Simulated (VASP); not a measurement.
# LaH3 (Fm-3m) in VASP: equation of state

How stiff is LaH3 in PBE, and what volume does it want? The cell is scaled to several volumes.

Everything below comes from runs of VASP 6.6.1. Logs are shortened: lines on timing, memory, paths and dates and some standing lists are left out, and cuts for length are marked.

## 1. The structure

It takes space group Fm-3m (No. 225, cubic). Conventional cell: a = 5.573 Å, b = 5.573 Å, c = 5.573 Å, α = 90.00°, β = 90.00°, γ = 90.00°. La (site symmetry m-3m) is surrounded by 8 H at 2.41 Å. Around H (site symmetry -43m) lie 4 La at 2.41 Å and 4 H at 2.41 Å. H (site symmetry m-3m) has 8 H at 2.41 Å as nearest neighbours.

The cell comes from a database or a generator and needn't be the stable form of this composition.

## 2. Equation of state, PBE, 10.17 Å³/atom (volume scaled by 0.94)

The input, INCAR:

```
SYSTEM = LaH3
PREC = Accurate ; ENCUT = 520
EDIFF = 1E-7 ; ISMEAR = -1
SIGMA = 0.05 ; LREAL = .False.
LASPH = .True. ; NELM = 100
ALGO = Normal ; ISIF = 2
LWAVE = .False. ; LCHARG = .False.
GGA = PE ; NBANDS = 15
```

The input, KPOINTS:

```
regular mesh
0
Gamma
  8 8 8
  0 0 0
```

The input, POSCAR:

```
LaH3
1.0
    0.0000000000      2.7295965614      2.7295965614
    2.7295965614      0.0000000000      2.7295965614
    2.7295965614      2.7295965614      0.0000000000
La H
1 3
Direct
    0.0000000000      0.0000000000      0.0000000000
    0.2500000000      0.2500000000      0.2500000000
    0.7500000000      0.7500000000      0.7500000000
    0.5000000000      0.5000000000      0.5000000000
```

Potentials or basis: VASP PAW PBE potentials, release 64 (La, H).

Command:

```bash
cat potpaw_PBE.64/La/POTCAR potpaw_PBE.64/H/POTCAR > POTCAR
mpirun -np 1 vasp_std > vasp.out
```

OUTCAR:

```text
SYSTEM = LaH3
   PREC = Accurate
   ENCUT = 520
   EDIFF = 1E-7
   ISMEAR = -1
   LREAL = .False.
   LASPH = .True.
   NELM = 100
   ISIF = 2
   GGA = PE

 Found     29 irreducible k-points:

 Following reciprocal coordinates:
            Coordinates               Weight
  0.000000  0.000000  0.000000      1.000000
  0.125000  0.000000  0.000000      8.000000
  0.250000  0.000000  0.000000      8.000000
  0.375000  0.000000  0.000000      8.000000
  0.500000  0.000000  0.000000      4.000000
  0.125000  0.125000  0.000000      6.000000
   k-points           NKPTS =     29   k-points in BZ     NKDIM =     29   number of bands    NBANDS=     15
   number of dos      NEDOS =    301   number of ions     NIONS =      4
   total plane-waves  NPLWV =  27000
   dimension x,y,z NGX =    30 NGY =   30 NGZ =   30
   dimension x,y,z NGXF=    60 NGYF=   60 NGZF=   60
   ions per type =               1   3
   NGX,Y,Z   is equivalent  to a cutoff of  12.92, 12.92, 12.92 a.u.
   NGXF,Y,Z  is equivalent  to a cutoff of  25.84, 25.84, 25.84 a.u.
 SYSTEM =  LaH3
   PREC   = accura    normal or accurate (medium, high low for compatibility)
   ISTART =      0    job   : 0-new  1-cont  2-samecut
   ICHARG =      2    charge: 1-file 2-atom 10-const
   ISPIN  =      1    spin polarized calculation?
   LNONCOLLINEAR =      F non collinear calculations
   LSORBIT =      F    spin-orbit coupling
   LASPH  =      T    aspherical Exc in radial PAW
   ENCUT  =  520.0 eV  38.22 Ry    6.18 a.u.   7.18  7.18  7.18*2*pi/ulx,y,z
   NELM   =    100;   NELMIN=  2; NELMDL= -5     # of ELM steps
   EDIFF  = 0.1E-06   stopping-criterion for ELM
   LREAL  =      F    real-space projection
   EDIFFG = 0.1E-05   stopping-criterion for IOM
   NSW    =      0    number of steps for IOM
   IBRION =     -1    ionic relax: 0-MD 1-quasi-New 2-CG
   NFREE  =      0    steps in history (QN), initial steepest desc. (CG)
   ISIF   =      2    stress and relaxation
   ISYM   =      2    0-nonsym 1-usesym 2-fastsym
   POTIM  = 0.5000    time-step for ionic-motion
   TEBEG  =    0.0;   TEEND  =   0.0 temperature during run
   PSTRESS=    0.0 pullay stress
   NELECT =      14.0000    total number of electrons
   NUPDOWN=      -1.0000    fix difference up-down
   EMIN   =  10.00;   EMAX   =-10.00  energy-range for DOS
   EFERMI =   0.00;   METHOD = LEGACY
   ISMEAR =    -1;   SIGMA  =   0.05  broadening in eV -4-tet -1-fermi 0-gaus
   EFERMI_NEDOS =   21; number of points for ismear=-14 and -15
   IALGO  =     38    algorithm
   IMIX   =      4    mixing-type and parameters
     AMIX     =   0.40;   BMIX     =  1.00
     AMIX_MAG =   1.60;   BMIX_MAG =  1.00
  volume/ion in A,a.u.               =      10.17        68.62
  Fermi-wavevector in a.u.,A,eV,Ry     =   1.147297  2.168076 17.909206  1.316290
  Thomas-Fermi vector in A             =   2.283977
   LORBIT       =      0    0 simple, 1 ext, 2 COOP (PROOUT), +10 PAW based schemes
   GGA     = PE    functional components
   LHFCALC =     F    Hartree Fock is set to
   AEXX    =    0.0000 exact exchange contribution
   IVDW    =     0    specifies the selected vdW correction
   LEPSILON=     F    determine dielectric tensor
   LRPA    =     F    only Hartree local field effects (RPA)
 non-spin polarized calculation
  energy-cutoff  :      520.00
  volume of cell :       40.67
 maximum number of plane-waves:      1108
 NGX is ok and might be reduce to    30
   NGX = 15   NGY = 15   NGZ = 15

 number of electron      14.0000000 magnetization

 Free energy of the ion-electron system (eV)
  ---------------------------------------------------
  ext. energy  EPLUGINS =         0.00000000
  ---------------------------------------------------
  free energy    TOTEN  =       -17.30102493 eV

  energy without entropy =      -17.30026825  energy(sigma->0) =      -17.30064659

 E-fermi :   8.3958     XC(G=0): -10.2690

 val. band max:        7.9637198883   @ k =   0.1250   0.0000   0.0000
 cond. band min:       8.5060806540   @ k =   0.5000   0.0000   0.0000
 fundamental gap:      0.5423607657
 Fermi energy:         8.3957683538

 k-point     1 :       0.0000    0.0000    0.0000
  band No.  band energies     occupation
      1     -24.9390      2.00000
      2      -8.1024      2.00000
      3      -8.1024      2.00000
      4      -8.1024      2.00000
      5       0.1184      2.00000
      6       5.1782      2.00000
      7       8.6812      0.00661
      8       8.6812      0.00661
      9       8.6812      0.00661
     10       8.8036      0.00057
     11       9.7196      0.00000
     12       9.7196      0.00000
     13       9.7196      0.00000
     14      10.3986      0.00000
     15      10.3986      0.00000

 k-point     2 :       0.1250    0.0000    0.0000
  band No.  band energies     occupation
      1     -24.9154      2.00000
      2      -8.3450      2.00000
      3      -8.1250      2.00000
      4      -8.1250      2.00000
      5       0.5388      2.00000
      6       4.6698      2.00000
      7       7.9637      1.99965
      8       8.7952      0.00068
      9       8.7952      0.00068
     10       9.3823      0.00000
     11       9.6829      0.00000
     12       9.6829      0.00000
     13      10.2705      0.00000
     14      10.3874      0.00000
     15      10.3875      0.00000

 k-point     3 :       0.2500    0.0000    0.0000
  band No.  band energies     occupation
      1     -24.8575      2.00000
      2      -8.8697      2.00000
      3      -8.1786      2.00000
      4      -8.1786      2.00000
      5       1.4559      2.00000
      6       4.0434      2.00000
      7       6.8964      2.00000
      8       8.8398      0.00028
      9       8.8398      0.00028
     10       9.6866      0.00000
     11       9.6866      0.00000
     12      10.0668      0.00000
     13      10.3318      0.00000
     14      10.3318      0.00000
     15      10.4069      0.00000

 k-point     4 :       0.3750    0.0000    0.0000
  band No.  band energies     occupation
      1     -24.7985      2.00000
      2      -9.3328      2.00000
      3      -8.2311      2.00000
      4      -8.2311      2.00000
      5       2.0202      2.00000
      6       4.1102      2.00000
      7       6.2226      2.00000
      8       8.6234      0.02084
      9       8.6234      0.02084
     10       9.7844      0.00000
     11       9.7844      0.00000
     12      10.2429      0.00000
     13      10.2855      0.00000
     14      10.2855      0.00000
     15      10.4128      0.00000

 k-point     5 :       0.5000    0.0000    0.0000
  band No.  band energies     occupation
      1     -24.7737      2.00000
      2      -9.5111      2.00000
      3      -8.2526      2.00000
      4      -8.2526      2.00000
      5       2.0822      2.00000
      6       4.3591      2.00000
      7       6.0611      2.00000
      8       8.5061      0.19838
      9       8.5061      0.19838
     10       9.8215      0.00000
     11       9.8215      0.00000
     12      10.2725      0.00000
     13      10.2725      0.00000
     14      10.2761      0.00000
     15      10.4152      0.00000

 k-point     6 :       0.1250    0.1250    0.0000
  band No.  band energies     occupation
      1     -24.9075      2.00000
      2      -8.3535      2.00000
      3      -8.1669      2.00000
      4      -8.1669      2.00000
      5       0.6777      2.00000
      6       4.4898      2.00000
      7       7.6578      2.00000
      8       8.9058      0.00007
      9       8.9058      0.00007
     10       9.3385      0.00000
     11       9.8150      0.00000
     12       9.8150      0.00000
     13      10.2687      0.00000
     14      10.3532      0.00000
     15      10.4943      0.00000

 [... further k-points ...]

------------------------ aborting loop because EDIFF is reached ----------------------------------------

  FORCE on cell =-STRESS in cart. coord.  units (eV):
  Direction    XX          YY          ZZ          XY          YZ          ZX
  --------------------------------------------------------------------------------------
  -------------------------------------------------------------------------------------
  Total        1.2641438      1.2641438      1.2641438      0.0000000     -0.0000000     -0.0000000
  in kB       49.7945359     49.7945359     49.7945359      0.0000000     -0.0000000     -0.0000000
  external PRESSURE =      49.7945359 kB  Pullay stress =       0.0000000 kB

 VOLUME and BASIS-vectors are now :
 -----------------------------------------------------------------------------
  energy-cutoff  :      520.00
  volume of cell :       40.67
      direct lattice vectors                 reciprocal lattice vectors
     0.000000000  2.729596561  2.729596561    -0.183177253  0.183177253  0.183177253
     2.729596561  0.000000000  2.729596561     0.183177253 -0.183177253  0.183177253
     2.729596561  2.729596561  0.000000000     0.183177253  0.183177253 -0.183177253

 POSITION                                       TOTAL-FORCE (eV/Angst)
 -----------------------------------------------------------------------------------
      0.00000      0.00000      0.00000        -0.000000     -0.000000      0.000000
      1.36480      1.36480      1.36480         0.000000      0.000000      0.000000
      4.09439      4.09439      4.09439        -0.000000     -0.000000     -0.000000
      2.72960      2.72960      2.72960        -0.000000     -0.000000      0.000000
 -----------------------------------------------------------------------------------
    total drift:                                0.000000     -0.000000     -0.000000

  FREE ENERGIE OF THE ION-ELECTRON SYSTEM (eV)
  ---------------------------------------------------
  free  energy   TOTEN  =       -17.3010249295 eV

  energy  without entropy=      -17.3002682545  energy(sigma->0) =      -17.30064659
```

Run time: 44 s. Hardware: 1 thread of AMD EPYC 7R43 (Zen 3), shared host; peak memory 0.15 GiB.

What came out:

- Free energy: -17.3010 eV
- Pressure: 5.0 GPa
- Band gap on the k mesh: none (metal or under the smearing width)

(Continued in part 2 of 2.)
